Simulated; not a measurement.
A first try at a single point of CuCl2, space group P4/mmm, using the DFT code, driven from Python.

The script, `run_scf.py`:
```python
"""Self-consistent field of CuCl2 at the given structure."""

from collections import defaultdict

import dft as az
from ase.data import atomic_numbers
import numpy as np
from pymatgen.core import Structure
from scipy.ndimage import map_coordinates
import spglib

vectors = np.array([
    [4.520648, 0.0, 0.0],
    [0.0, 4.520648, 0.0],
    [0.0, 0.0, 4.317712],
])
xtal = (
    az.Lattice.of(vectors)
    .atom("Cu", (0.0, 0.0, 0.0))
    .atom("Cl", (0.5, 0.0, 0.0))
    .atom("Cl", (0.0, 0.5, 0.0))
)

# the calculation
model = (
    xtal.calculation()
    .functional("PBEsol")
    .pseudopotentials("paw")
    .basis(510)
    .kpoints(1, 1, 1)
    .occupations("cold", width=0.05)
    .scf(tolerance=1e-07, max_iterations=100)
    .compute(potential=True, density_of_states={"energy_step": 0.1, "method": "smearing", "broadening_width": 0.1, "projected": True}, density=True)
)
def show(event):
    row = event["data"]
    if event["event"] == "scf_iter" and row.get("harris_foulkes_ev") is not None:
        print(f"  iteration {row['iter']:3d}  Harris-Foulkes {row['harris_foulkes_ev']:.5f} eV  residual {row['dr2_ev']:.2e}")


res = model.session().plan().execute(on_event=show)
data = res.report

print("%-22s %14.5f eV" % ("F = E - TS", data["free_energy_ev"]))
print("%-22s %14.5f eV" % ("E", data["internal_energy_ev"]))
print("%-22s %14.5f eV" % ("Harris-Foulkes", data["harris_foulkes_ev"]))
print("%-22s %14.5f eV" % ("Fermi level", data["fermi_energy_ev"]))

v = res.potential()
line = v.v_es_ev.mean(axis=(0, 1))
print("planar mean of the electrostatic potential along the third grid axis (eV):")
print(np.round(line[:: max(len(line) // 12, 1)], 3))

dos = res.density_of_states()
energy = np.asarray(dos.energies_ev) - dos.fermi_ev
projected = res.projected_density_of_states()
by_shell = defaultdict(float)
for site in projected.sites:
    for shell in site.shells:
        for part in shell.curves:
            by_shell[f"{site.species} {'spdf'[shell.l]}"] += np.sum(part.g_bin_mean_per_ev, axis=0)
print("E - E_F  " + " ".join(f"{name:>7s}" for name in by_shell))
for e in np.arange(-6, 6 + 0.1, 1.0):
    print(f"{e:7.1f}  " + " ".join(f"{np.interp(e, energy, curve):7.3f}" for curve in by_shell.values()))

spg_cell = (res.lattice.cell_ang, [s.position_frac for s in res.lattice.sites], [atomic_numbers[s.symbol] for s in res.lattice.sites])
# the group found depends on the tolerance
found = spglib.get_symmetry_dataset(spg_cell, symprec=1e-3)
print(found.international, found.number, "point group", found.pointgroup)
for site, letter, group in zip(res.lattice.sites, found.wyckoffs, found.site_symmetry_symbols):
    print(f"  {site.symbol:2s} Wyckoff {letter}  site symmetry {group}")

final = Structure(res.lattice.cell_ang, [s.symbol for s in res.lattice.sites], [s.position_frac for s in res.lattice.sites])
# smooth valence density along the shortest bond of atom 0
rho = res.density()
total = sum(channel.density_e_per_ang3 for channel in rho.channels[:2])
grid_cell = np.asarray(rho.fft_grid_basis) @ res.lattice.cell_ang
partner = min(final.get_neighbors(final[0], 5.0), key=lambda n: n.nn_distance)
line = np.linspace(final[0].coords, partner.coords, 11)
points = (line @ np.linalg.inv(grid_cell)) * rho.dims
values = map_coordinates(total, points.T, order=3, mode="grid-wrap")
print(f"from {final[0].specie} to {partner.specie}, {partner.nn_distance:.3f} A")
for t, value in zip(np.linspace(0, partner.nn_distance, 11), values):
    print(f"{t:7.3f} A  {value:9.4f} e/A^3")
```

```console
$ python run_scf.py
  iteration   1  Harris-Foulkes -8708.78561 eV  residual 1.12e+00
  iteration   2  Harris-Foulkes -8710.60297 eV  residual 2.07e+01
  iteration   3  Harris-Foulkes -8708.66200 eV  residual 8.62e-01
  iteration   4  Harris-Foulkes -8708.48097 eV  residual 3.16e-01
  iteration   5  Harris-Foulkes -8708.46055 eV  residual 2.62e-01
  iteration   6  Harris-Foulkes -8708.45753 eV  residual 2.39e-01
  iteration   7  Harris-Foulkes -8708.45722 eV  residual 2.54e-01
  iteration   8  Harris-Foulkes -8708.45443 eV  residual 2.39e-01
  iteration   9  Harris-Foulkes -8708.46886 eV  residual 2.82e-01
  iteration  10  Harris-Foulkes -8708.45746 eV  residual 2.34e-01
[... 80 cycles left out ...]
  iteration  91  Harris-Foulkes -8708.42834 eV  residual 1.20e-01
  iteration  92  Harris-Foulkes -8708.44141 eV  residual 1.62e-01
  iteration  93  Harris-Foulkes -8708.44165 eV  residual 1.63e-01
  iteration  94  Harris-Foulkes -8708.44186 eV  residual 1.65e-01
  iteration  95  Harris-Foulkes -8708.44424 eV  residual 1.72e-01
  iteration  96  Harris-Foulkes -8708.44140 eV  residual 1.63e-01
  iteration  97  Harris-Foulkes -8708.43867 eV  residual 1.54e-01
  iteration  98  Harris-Foulkes -8708.43398 eV  residual 1.43e-01
  iteration  99  Harris-Foulkes -8708.42547 eV  residual 1.16e-01
  iteration 100  Harris-Foulkes -8708.41423 eV  residual 5.81e-01
Traceback (most recent call last):
  File "run_scf.py", line 41, in <module>
    res = model.session().plan().execute(on_event=show)
dft.NonConvergedError: did not converge after 100 iterations: dr2 = 5.81e-1 (threshold 1.00e-7), under the density mixer `msr1`, which `scf.mixing.algorithm: auto` chose by the deck's other keys (type `scf.mixing.algorithm: msr1` to keep it); raise `scf.max_iter`, which need not help a stalled SCF, or adjust the mixing (`scf.mixing`) or, under a smearing, its width (`scf.occupations.width`, in either direction: another width is another result); this SCF holds its density and magnetisation to the symmetry operations that it keeps, and cannot end on a state that breaks one of them: if the state sought breaks one, re-run with `crystal.symmetry.detect: false`, without `crystal.symmetry.time_reversal: true`, on a non-collinear deck whose state breaks time reversal, with `crystal.symmetry.time_reversal: false` beside it (there exact exchange or a DFT+U term alone can polarise the run; a magnetic state wants starting moments), where the deck allows it (that run may end on another state, and need not converge either) — the other mixer that `auto` picks from is left to try (`scf.mixing.algorithm: broyden`); it can need more iterations, either can converge an SCF that the other leaves [...]
```

Find the fault and give the corrected script.

The fault: a single k-point is too coarse for this small cell. The correction:

Script `run_scf.py`:
```python
"""Self-consistent field of CuCl2 at the given structure."""

from collections import defaultdict

import dft as az
from ase.data import atomic_numbers
import numpy as np
from pymatgen.core import Structure
from scipy.ndimage import map_coordinates
import spglib

vectors = np.array([
    [4.520648, 0.0, 0.0],
    [0.0, 4.520648, 0.0],
    [0.0, 0.0, 4.317712],
])
xtal = (
    az.Lattice.of(vectors)
    .atom("Cu", (0.0, 0.0, 0.0))
    .atom("Cl", (0.5, 0.0, 0.0))
    .atom("Cl", (0.0, 0.5, 0.0))
)

# the calculation
model = (
    xtal.calculation()
    .functional("PBEsol")
    .pseudopotentials("paw")
    .basis(510)
    .kpoints(length=22)
    .occupations("cold", width=0.05)
    .scf(tolerance=1e-07, max_iterations=100)
    .compute(potential=True, density_of_states={"energy_step": 0.1, "method": "smearing", "broadening_width": 0.1, "projected": True}, density=True)
)
def show(event):
    row = event["data"]
    if event["event"] == "scf_iter" and row.get("harris_foulkes_ev") is not None:
        print(f"  iteration {row['iter']:3d}  Harris-Foulkes {row['harris_foulkes_ev']:.5f} eV  residual {row['dr2_ev']:.2e}")


res = model.session().plan().execute(on_event=show)
data = res.report

print("%-22s %14.5f eV" % ("F = E - TS", data["free_energy_ev"]))
print("%-22s %14.5f eV" % ("E", data["internal_energy_ev"]))
print("%-22s %14.5f eV" % ("Harris-Foulkes", data["harris_foulkes_ev"]))
print("%-22s %14.5f eV" % ("Fermi level", data["fermi_energy_ev"]))

v = res.potential()
line = v.v_es_ev.mean(axis=(0, 1))
print("planar mean of the electrostatic potential along the third grid axis (eV):")
print(np.round(line[:: max(len(line) // 12, 1)], 3))

dos = res.density_of_states()
energy = np.asarray(dos.energies_ev) - dos.fermi_ev
projected = res.projected_density_of_states()
by_shell = defaultdict(float)
for site in projected.sites:
    for shell in site.shells:
        for part in shell.curves:
            by_shell[f"{site.species} {'spdf'[shell.l]}"] += np.sum(part.g_bin_mean_per_ev, axis=0)
print("E - E_F  " + " ".join(f"{name:>7s}" for name in by_shell))
for e in np.arange(-6, 6 + 0.1, 1.0):
    print(f"{e:7.1f}  " + " ".join(f"{np.interp(e, energy, curve):7.3f}" for curve in by_shell.values()))

spg_cell = (res.lattice.cell_ang, [s.position_frac for s in res.lattice.sites], [atomic_numbers[s.symbol] for s in res.lattice.sites])
# the group found depends on the tolerance
found = spglib.get_symmetry_dataset(spg_cell, symprec=1e-3)
print(found.international, found.number, "point group", found.pointgroup)
for site, letter, group in zip(res.lattice.sites, found.wyckoffs, found.site_symmetry_symbols):
    print(f"  {site.symbol:2s} Wyckoff {letter}  site symmetry {group}")

final = Structure(res.lattice.cell_ang, [s.symbol for s in res.lattice.sites], [s.position_frac for s in res.lattice.sites])
# smooth valence density along the shortest bond of atom 0
rho = res.density()
total = sum(channel.density_e_per_ang3 for channel in rho.channels[:2])
grid_cell = np.asarray(rho.fft_grid_basis) @ res.lattice.cell_ang
partner = min(final.get_neighbors(final[0], 5.0), key=lambda n: n.nn_distance)
line = np.linspace(final[0].coords, partner.coords, 11)
points = (line @ np.linalg.inv(grid_cell)) * rho.dims
values = map_coordinates(total, points.T, order=3, mode="grid-wrap")
print(f"from {final[0].specie} to {partner.specie}, {partner.nn_distance:.3f} A")
for t, value in zip(np.linspace(0, partner.nn_distance, 11), values):
    print(f"{t:7.3f} A  {value:9.4f} e/A^3")
```

After the fix:

```console
$ python run_scf.py
  iteration   1  Harris-Foulkes -8711.12382 eV  residual 1.31e-02
  iteration   2  Harris-Foulkes -8711.13172 eV  residual 5.62e-02
  iteration   3  Harris-Foulkes -8711.11993 eV  residual 1.68e-03
  iteration   4  Harris-Foulkes -8711.12014 eV  residual 2.21e-04
  iteration   5  Harris-Foulkes -8711.12140 eV  residual 8.83e-03
  iteration   6  Harris-Foulkes -8711.12025 eV  residual 4.45e-05
  iteration   7  Harris-Foulkes -8711.12037 eV  residual 6.16e-07
  iteration   8  Harris-Foulkes -8711.12038 eV  residual 1.62e-07
  iteration   9  Harris-Foulkes -8711.12038 eV  residual 2.36e-08
F = E - TS                -8711.12038 eV
E                         -8711.12082 eV
Harris-Foulkes            -8711.12038 eV
Fermi level                   1.07753 eV
planar mean of the electrostatic potential along the third grid axis (eV):
[-10.321  -8.164  -2.48    3.47    6.114   7.111   7.519   7.678   7.72
   7.678   7.519   7.111   6.114   3.47   -2.48   -8.164]
E - E_F     Cu s    Cu p    Cu d    Cl s    Cl p
   -6.0    0.258   0.000   0.094   0.013   0.928
   -5.0    0.049   0.000   0.160   0.008   0.333
   -4.0    0.001   0.003   0.259   0.002   1.329
   -3.0    0.006   0.000   1.233   0.006   0.748
   -2.0    0.004   0.000   2.361   0.032   0.987
   -1.0    0.159   0.000   2.014   0.066   2.783
    0.0    0.041   0.001   0.622   0.041   2.549
    1.0    0.000   0.000   0.004   0.000   0.007
    2.0    0.000   0.000   0.000   0.000   0.000
    3.0    0.012   0.000   0.000   0.003   0.000
    4.0    0.363   0.000   0.005   0.064   0.069
    5.0    0.019   0.000   0.001   0.001   0.009
    6.0    0.005   0.000   0.001   0.002   0.009
P4/mmm 123 point group 4/mmm
  Cu Wyckoff a  site symmetry 4/mmm
  Cl Wyckoff f  site symmetry mmm.
  Cl Wyckoff f  site symmetry mmm.
from Cu to Cl, 2.260 A
  0.000 A    70.3310 e/A^3
  0.226 A    42.5095 e/A^3
  0.452 A    11.1975 e/A^3
  0.678 A     2.1526 e/A^3
  0.904 A     0.5978 e/A^3
  1.130 A     0.5252 e/A^3
  1.356 A     0.8281 e/A^3
  1.582 A     1.4368 e/A^3
  1.808 A     1.5699 e/A^3
  2.034 A     0.5060 e/A^3
  2.260 A    -0.2612 e/A^3
```

Caveats:
- Total energies depend on the potentials; only differences at equal settings carry meaning. A total without «per atom» is that of the cell as typed.
- The cell holds an odd number of electrons and is run without spin, so a magnetic state may lie lower.
- The negative TS is no error: cold and Methfessel-Paxton smearing have a generalised entropy.
- The mesh is modest for a metal, so energies can be off by several to tens of meV an atom and pressures by half a GPa or more; differences at equal mesh fare better.
- The zero of the levels is a convention of the potentials, so an absolute Fermi energy is no work function.
- Projections exist only for the shells that the potentials hold, some of them semicore, and samples at single energies can miss narrow peaks.
- Without a Hubbard U or exact exchange, semilocal functionals often make such 3d compounds metallic or too weakly gapped.
- Densities and potentials on the grid are those of the valence electrons, and inside the cores they hang on the potentials used.
- This cell is a computed structure, which may not be the phase found in nature.
- The computed bands are complete only to about 8.5 eV above the Fermi level; beyond that the density of states is undercounted.
- Hardware and time: 4.5 s on 1 thread of Arm Neoverse V1, on a shared host, peak memory 0.45 GiB.

(Lines on the test bed's own set-up are left out of the output.)
